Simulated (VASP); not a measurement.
# Bi2Te3 in VASP: a series of runs

One slab, Bi2Te3, is run at these levels: PBE+D3(BJ); tasks: band structure.

Everything below comes from runs of VASP 6.6.1. Logs are shortened: lines on timing, memory, paths and dates and some standing lists are left out, and cuts for length are marked.

**1. The slab as given**

The cell holds a slab with vacuum, 5 atoms: a = 4.353 Å, b = 4.353 Å, c = 25.553 Å, α = 90.00°, β = 90.00°, γ = 120.00°.

**2. Band structure, PBE+D3(BJ)**

INCAR

```
SYSTEM = Bi2Te3
  PREC = Accurate
  ENCUT = 520
  EDIFF = 1E-6
  ISMEAR = 0
  SIGMA = 0.03
  LREAL = .False.
  LASPH = .True.
  NELM = 80
  ALGO = Fast
  ISIF = 2
  LWAVE = .False.
  LCHARG = .False.
  LDIPOL = .True.
  IDIPOL = 3
  DIPOL = 0.5 0.5 0.500
  GGA = PE
  IVDW = 12
  NBANDS = 32
  LVHAR = .True.
  LVACPOTAV = .True.
  KPAR = 2
```

KPOINTS

```
Automatic mesh
0
Gamma
  9 9 1
  0 0 0
```

POSCAR

```
Bi2Te3                                  
1.0
    4.3525385177     -0.0000000000      0.0000000000
   -2.1762692589      3.7694089264      0.0000000000
    0.0000000000      0.0000000000     25.5530903300
  Te              Bi            
     3     2
Direct
     1.0000000000000000    0.0000000000000000    0.3517519747849934
     0.6666666699999979    0.3333333300000021    0.5000000000000000
     0.3333333300000021    0.6666666699999979    0.6482480252150066
     0.3333333300000021    0.6666666699999979    0.4198727692888578
     0.0000000000000000    0.0000000000000000    0.5801272307111421
```

KPOINTS_OPT

```
explicit points
67
Reciprocal
 0.0000000000  0.0000000000  0.0000000000 1
 0.0357142900  0.0000000000  0.0000000000 1
 0.0714285700  0.0000000000  0.0000000000 1
 0.1071428600  0.0000000000  0.0000000000 1
 0.1428571400  0.0000000000  0.0000000000 1
 0.1785714300  0.0000000000  0.0000000000 1
 0.2142857100  0.0000000000  0.0000000000 1
 0.2500000000  0.0000000000  0.0000000000 1
 0.2857142900  0.0000000000  0.0000000000 1
 0.3214285700  0.0000000000  0.0000000000 1
 0.3571428600  0.0000000000  0.0000000000 1
 0.3928571400  0.0000000000  0.0000000000 1
 0.4285714300  0.0000000000  0.0000000000 1
 0.4642857100  0.0000000000  0.0000000000 1
 0.5000000000  0.0000000000  0.0000000000 1
 0.4791666700  0.0416666700  0.0000000000 1
 0.4583333300  0.0833333300  0.0000000000 1
 0.4375000000  0.1250000000  0.0000000000 1
 0.4166666700  0.1666666700  0.0000000000 1
 0.3958333300  0.2083333300  0.0000000000 1
 0.3750000000  0.2500000000  0.0000000000 1
 0.3541666700  0.2916666700  0.0000000000 1
 0.3333333300  0.3333333300  0.0000000000 1
 0.3137254900  0.3137254900  0.0000000000 1
 0.2941176500  0.2941176500  0.0000000000 1
 0.2745098000  0.2745098000  0.0000000000 1
 0.2549019600  0.2549019600  0.0000000000 1
 0.2352941200  0.2352941200  0.0000000000 1
 0.2156862700  0.2156862700  0.0000000000 1
 0.1960784300  0.1960784300  0.0000000000 1
 0.1764705900  0.1764705900  0.0000000000 1
 0.1568627500  0.1568627500  0.0000000000 1
 0.1372549000  0.1372549000  0.0000000000 1
 0.1176470600  0.1176470600  0.0000000000 1
 0.0980392200  0.0980392200  0.0000000000 1
 0.0784313700  0.0784313700  0.0000000000 1
 0.0588235300  0.0588235300  0.0000000000 1
 0.0392156900  0.0392156900  0.0000000000 1
 0.0196078400  0.0196078400  0.0000000000 1
 0.0000000000  0.0000000000  0.0000000000 1
 0.0000000000  0.0000000000  0.0000000000 1
 0.0083766400 -0.0041883200  0.0000000000 1
-0.0083766400  0.0041883200  0.0000000000 1
 0.0244318800 -0.0122159400  0.0000000000 1
-0.0244318800  0.0122159400  0.0000000000 1
-0.0000000000  0.0072543900  0.0000000000 1
 0.0000000000 -0.0072543900  0.0000000000 1
-0.0000000000  0.0211586200  0.0000000000 1
 0.0000000000 -0.0211586200  0.0000000000 1
 0.5000000000  0.0000000000  0.0000000000 1
 0.5083766400 -0.0041883200  0.0000000000 1
 0.4916233600  0.0041883200  0.0000000000 1
 0.5244318800 -0.0122159400  0.0000000000 1
 0.4755681200  0.0122159400  0.0000000000 1
 0.5000000000  0.0072543900  0.0000000000 1
 0.5000000000 -0.0072543900  0.0000000000 1
 0.5000000000  0.0211586200  0.0000000000 1
 0.5000000000 -0.0211586200  0.0000000000 1
 0.3333333300  0.3333333300  0.0000000000 1
 0.3417099700  0.3291450100  0.0000000000 1
 0.3249566900  0.3375216500  0.0000000000 1
 0.3577652100  0.3211173900  0.0000000000 1
 0.3089014500  0.3455492700  0.0000000000 1
 0.3333333300  0.3405877200  0.0000000000 1
 0.3333333300  0.3260789400  0.0000000000 1
 0.3333333300  0.3544919500  0.0000000000 1
 0.3333333300  0.3121747100  0.0000000000 1
```

Potentials or basis: VASP PAW PBE potentials, release 64 (Te, Bi_d).

The run is started by

```
$ cat potpaw_PBE.64/Te/POTCAR potpaw_PBE.64/Bi_d/POTCAR > POTCAR
$ mpirun -np 2 vasp_std > vasp.out
```

OUTCAR:

```text
SYSTEM = Bi2Te3
   PREC = Accurate
   ENCUT = 520
   EDIFF = 1E-6
   ISMEAR = 0
   LREAL = .False.
   LASPH = .True.
   NELM = 80
   ISIF = 2
   GGA = PE
   IVDW = 12
 IVDW          = 12

 ion  position               nearest neighbor table
   1  0.000  0.000  0.352-   4 3.06   4 3.06   4 3.06
   2  0.667  0.333  0.500-   4 3.24   4 3.24   5 3.24   5 3.24   5 3.24   4 3.24
   3  0.333  0.667  0.648-   5 3.06   5 3.06   5 3.06
   4  0.333  0.667  0.420-   1 3.06   1 3.06   1 3.06   2 3.24   2 3.24   2 3.24
   5  0.000  0.000  0.580-   3 3.06   3 3.06   3 3.06   2 3.24   2 3.24   2 3.24

  LATTYP: Found a hexagonal cell.
 ALAT       =     4.3525385177
 C/A-ratio  =     5.8708476045

  Lattice vectors:

 A1 = (   4.3525385177,   0.0000000000,   0.0000000000)
 A2 = (  -2.1762692589,   3.7694089264,   0.0000000000)
 A3 = (   0.0000000000,   0.0000000000,  25.5530903300)

Analysis of symmetry for initial positions (statically):
=====================================================================
 Subroutine PRICEL returns:
 Original cell was already a primitive cell.

 Routine SETGRP: Setting up the symmetry group for a
 hexagonal supercell.

 Subroutine GETGRP returns: Found 12 space group operations
 (whereof  6 operations were pure point group operations)
 out of a pool of 24 trial point group operations.

The static configuration has the point symmetry C_3v.
 The point group associated with its full space group is D_3d.

Analysis of symmetry for dynamics (positions and initial velocities):
=====================================================================
 Subroutine PRICEL returns:
 Original cell was already a primitive cell.

 Routine SETGRP: Setting up the symmetry group for a
 hexagonal supercell.

 Subroutine GETGRP returns: Found 12 space group operations
 (whereof  6 operations were pure point group operations)
 out of a pool of 24 trial point group operations.

The dynamic configuration has the point symmetry C_3v.
 The point group associated with its full space group is D_3d.

 Subroutine INISYM returns: Found 12 space group operations
 (whereof  6 operations are pure point group operations),
 and found     1 'primitive' translations

----------------------------------------------------------------------------------------

                                     Primitive cell

  volume of cell :     419.2367

  direct lattice vectors                    reciprocal lattice vectors
     4.352538518  0.000000000  0.000000000     0.229750982  0.132646792  0.000000000
    -2.176269259  3.769408926  0.000000000     0.000000000  0.265293583  0.000000000
     0.000000000  0.000000000 25.553090330     0.000000000  0.000000000  0.039134210

  length of vectors
     4.352538518  4.352538517 25.553090330     0.265293583  0.265293583  0.039134210

  position of ions in fractional coordinates (direct lattice)
     0.000000000  0.000000000  0.351751975
     0.666666670  0.333333330  0.500000000
     0.333333330  0.666666670  0.648248025
     0.333333330  0.666666670  0.419872769
     0.000000000  0.000000000  0.580127231

  ion indices of the primitive-cell ions
   primitive index   ion index
                 1           1
                 2           2
                 3           3
                 4           4
                 5           5

----------------------------------------------------------------------------------------

 KPOINTS: Automatic mesh

Automatic generation of k-mesh.
 Grid dimensions read from file:
 generate k-points for:    9    9    1

 Generating k-lattice:

  Cartesian coordinates                     Fractional coordinates (reciprocal lattice)
     0.025527887  0.014738532  0.000000000     0.111111111 -0.000000000  0.000000000
     0.000000000  0.029477065  0.000000000     0.000000000  0.111111111  0.000000000
     0.000000000  0.000000000  0.039134210     0.000000000  0.000000000  1.000000000

  Length of vectors
     0.029477065  0.029477065  0.039134210

  Shift w.r.t. Gamma in fractional coordinates (k-lattice)
     0.000000000  0.000000000  0.000000000

 Subroutine IBZKPT returns following result:
 ===========================================

 Found     12 irreducible k-points:

 Following reciprocal coordinates:
            Coordinates               Weight
  0.000000  0.000000  0.000000      1.000000
  0.111111 -0.000000  0.000000      6.000000
  0.222222 -0.000000  0.000000      6.000000
  0.333333 -0.000000  0.000000      6.000000
  0.444444 -0.000000  0.000000      6.000000
  0.111111  0.111111  0.000000      6.000000
  0.222222  0.111111  0.000000     12.000000
  0.333333  0.111111  0.000000     12.000000
  0.444444  0.111111  0.000000      6.000000
  0.222222  0.222222  0.000000      6.000000
  0.333333  0.222222  0.000000     12.000000
  0.333333  0.333333  0.000000      2.000000
   k-points           NKPTS =     12   k-points in BZ     NKDIM =     12   number of bands    NBANDS=     32
   number of dos      NEDOS =    301   number of ions     NIONS =      5
   total plane-waves  NPLWV = 196608
   dimension x,y,z NGX =    32 NGY =   32 NGZ =  192
   dimension x,y,z NGXF=    64 NGYF=   64 NGZF=  384
   ions per type =               3   2
   NGX,Y,Z   is equivalent  to a cutoff of  12.22, 12.22, 12.49 a.u.
   NGXF,Y,Z  is equivalent  to a cutoff of  24.44, 24.44, 24.98 a.u.
 SYSTEM =  Bi2Te3
   PREC   = accura    normal or accurate (medium, high low for compatibility)
   ISTART =      0    job   : 0-new  1-cont  2-samecut
   ICHARG =      2    charge: 1-file 2-atom 10-const
   ISPIN  =      1    spin polarized calculation?
   LNONCOLLINEAR =      F non collinear calculations
   LSORBIT =      F    spin-orbit coupling
   LASPH  =      T    aspherical Exc in radial PAW
   ENCUT  =  520.0 eV  38.22 Ry    6.18 a.u.   8.09  8.09 47.51*2*pi/ulx,y,z
   NELM   =     80;   NELMIN=  2; NELMDL= -5     # of ELM steps
   EDIFF  = 0.1E-05   stopping-criterion for ELM
   LREAL  =      F    real-space projection
   EDIFFG = 0.1E-04   stopping-criterion for IOM
   NSW    =      0    number of steps for IOM
   IBRION =     -1    ionic relax: 0-MD 1-quasi-New 2-CG
   NFREE  =      0    steps in history (QN), initial steepest desc. (CG)
   ISIF   =      2    stress and relaxation
   ISYM   =      2    0-nonsym 1-usesym 2-fastsym
   POTIM  = 0.5000    time-step for ionic-motion
   TEBEG  =    0.0;   TEEND  =   0.0 temperature during run
   PSTRESS=    0.0 pullay stress
   NELECT =      48.0000    total number of electrons
   NUPDOWN=      -1.0000    fix difference up-down
   EMIN   =  10.00;   EMAX   =-10.00  energy-range for DOS
   EFERMI =   0.00;   METHOD = LEGACY
   ISMEAR =     0;   SIGMA  =   0.03  broadening in eV -4-tet -1-fermi 0-gaus
   EFERMI_NEDOS =   21; number of points for ismear=-14 and -15
   IALGO  =     68    algorithm
   IMIX   =      4    mixing-type and parameters
     AMIX     =   0.40;   BMIX     =  1.00
     AMIX_MAG =   1.60;   BMIX_MAG =  1.00
  volume/ion in A,a.u.               =      83.85       565.83
  Fermi-wavevector in a.u.,A,eV,Ry     =   0.794942  1.502223  8.597969  0.631933
  Thomas-Fermi vector in A             =   1.901173
   LORBIT       =      0    0 simple, 1 ext, 2 COOP (PROOUT), +10 PAW based schemes
   GGA     = PE    functional components
   LHFCALC =     F    Hartree Fock is set to
   AEXX    =    0.0000 exact exchange contribution
   IVDW    =    12    specifies the selected vdW correction
   LEPSILON=     F    determine dielectric tensor
   LRPA    =     F    only Hartree local field effects (RPA)
 non-spin polarized calculation
 RMM-DIIS sequential band-by-band and
 Gauss-broadening in eV      SIGMA  =   0.03
  energy-cutoff  :      520.00
  volume of cell :      419.24
 maximum number of plane-waves:     11314
   NGX = 17   NGY = 17   NGZ = 95

 number of electron      48.0000003 magnetization

 dipolmoment           0.000000      0.000000      0.000001 electrons x Angstroem

 Free energy of the ion-electron system (eV)
  ---------------------------------------------------
  ext. energy  EPLUGINS =         0.00000000
  ---------------------------------------------------
  free energy    TOTEN  =       -18.32386143 eV

  energy without entropy =      -18.32386143  energy(sigma->0) =      -18.32386143

 E-fermi :  -0.7925     XC(G=0):  -4.2887

 val. band max:       -0.9552928732   @ k =   0.1111   0.1111   0.0000
 cond. band min:       0.1046412018   @ k =   0.0000   0.0000   0.0000
 fundamental gap:      1.0599340750
 Fermi energy:        -0.7924553610

 k-point     1 :       0.0000    0.0000    0.0000
  band No.  band energies     occupation
      1     -23.6041      2.00000
      2     -23.6041      2.00000
      3     -23.6028      2.00000
      4     -23.6028      2.00000
      5     -23.5931      2.00000
      6     -23.5918      2.00000
[... 24 lines left out ...]
     31       3.8289      0.00000
     32       3.9444      0.00000

 k-point     2 :       0.1111   -0.0000    0.0000
  band No.  band energies     occupation
      1     -23.6050      2.00000
      2     -23.6035      2.00000
      3     -23.6026      2.00000
      4     -23.6013      2.00000
      5     -23.5923      2.00000
      6     -23.5911      2.00000
[... 24 lines left out ...]
     31       3.9979      0.00000
     32       4.0344      0.00000
[... 313 lines left out ...]
     31       4.1685      0.00000
     32       5.2298      0.00000

 k-point    12 :       0.3333    0.3333    0.0000
  band No.  band energies     occupation
      1     -23.6057      2.00000
      2     -23.6057      2.00000
      3     -23.6037      2.00000
      4     -23.5991      2.00000
      5     -23.5898      2.00000
      6     -23.5895      2.00000
[... 24 lines left out ...]
     31       5.5188      0.00000
     32       5.5229      0.00000

------------------------ aborting loop because EDIFF is reached ----------------------------------------

 Edisp (eV)   -1.78390

 E8    (eV) :    -0.8773

  FORCE on cell =-STRESS in cart. coord.  units (eV):
  Direction    XX          YY          ZZ          XY          YZ          ZX
  --------------------------------------------------------------------------------------
  -------------------------------------------------------------------------------------
  Total      -0.02643    -0.02643    -0.04846     0.00000     0.00000     0.00000
  in kB      -0.10102    -0.10102    -0.18521     0.00000     0.00000     0.00000
  external pressure =       -0.13 kB  Pullay stress =        0.00 kB

 VOLUME and BASIS-vectors are now :
 -----------------------------------------------------------------------------
  energy-cutoff  :      520.00
  volume of cell :      419.24
      direct lattice vectors                 reciprocal lattice vectors
     4.352538518  0.000000000  0.000000000     0.229750982  0.132646792  0.000000000
    -2.176269259  3.769408926  0.000000000     0.000000000  0.265293583  0.000000000
     0.000000000  0.000000000 25.553090330     0.000000000  0.000000000  0.039134210

 POSITION                                       TOTAL-FORCE (eV/Angst)
 -----------------------------------------------------------------------------------
      0.00000      0.00000      8.98835         0.000000     -0.000000     -0.001102
      2.17627      1.25647     12.77655        -0.000000     -0.000000     -0.000000
     -0.00000      2.51294     16.56474         0.000000      0.000000      0.001102
     -0.00000      2.51294     10.72905         0.000000     -0.000000      0.000791
      0.00000      0.00000     14.82404         0.000000      0.000000     -0.000791
 -----------------------------------------------------------------------------------
    total drift:                                0.000023     -0.000013      0.000136

  FREE ENERGIE OF THE ION-ELECTRON SYSTEM (eV)
  ---------------------------------------------------
  free  energy   TOTEN  =       -20.1077577343 eV

  energy  without entropy=      -20.1077577343  energy(sigma->0) =      -20.10775773

 vacuum level on the upper side and lower side of the slab         4.435         4.435
```

Wall time 4.2 min (2 MPI ranks of AMD EPYC 9R14 (Zen 4), shared host); peak memory 0.52 GiB.

What came out:

- Free energy: -20.1078 eV
- Band gap on the k mesh: 1.06 eV, indirect (least direct gap 1.33 eV)
- Band gap along the path: 1.05 eV, indirect (least direct gap 1.33 eV)
- Dispersion energy per atom: -0.357 eV
- Ionisation potential of the upper face: 5.39 eV

Caveat: spin-orbit coupling is left out, which as a rule narrows the gap of such compounds by several tenths of an eV.

**3. Band structure, PBE+D3(BJ), spin-orbit coupling, no magnetisation**

Changes to INCAR since step 2:

```diff
@@ -13,2 +13,7 @@
   LCHARG = .False.
+  LNONCOLLINEAR = .True.
+  MAGMOM = 0 0 0 0 0 0 0 0 0 0 0 0 0 0 0
+  LORBIT = 11
+  LSORBIT = .True.
+  GGA_COMPAT = .False.
   LDIPOL = .True.
@@ -18,3 +23,3 @@
   IVDW = 12
-  NBANDS = 32
+  NBANDS = 65
   LVHAR = .True.
```

KPOINTS is that of step 2.

POSCAR is that of step 2.

KPOINTS_OPT is that of step 2.

Potentials or basis: VASP PAW PBE potentials, release 64 (Te, Bi_d).

The run is started by

```
$ cat potpaw_PBE.64/Te/POTCAR potpaw_PBE.64/Bi_d/POTCAR > POTCAR
$ mpirun -np 2 vasp_ncl > vasp.out
```

Run time: 21 min. Hardware: 2 MPI ranks of AMD EPYC 9R14 (Zen 4), shared host; peak memory 1.5 GiB.

Results (log left out):

- Free energy: -21.7690 eV
- Largest force: 0.103 eV/Å
- Valence electrons inside the program's atomic spheres: Te 3.35, 3.39; Bi 12.69
- Dispersion energy per atom: -0.357 eV
- Work function of the upper face: 5.12 eV
- Work function of the lower face: 5.12 eV

Forces on the atoms (eV/Å):
```
Te   0.000  0.000 -0.103
Te   0.000  0.000  0.000
Te   0.000  0.000  0.103
Bi   0.000  0.000  0.053
Bi   0.000  0.000 -0.053
```
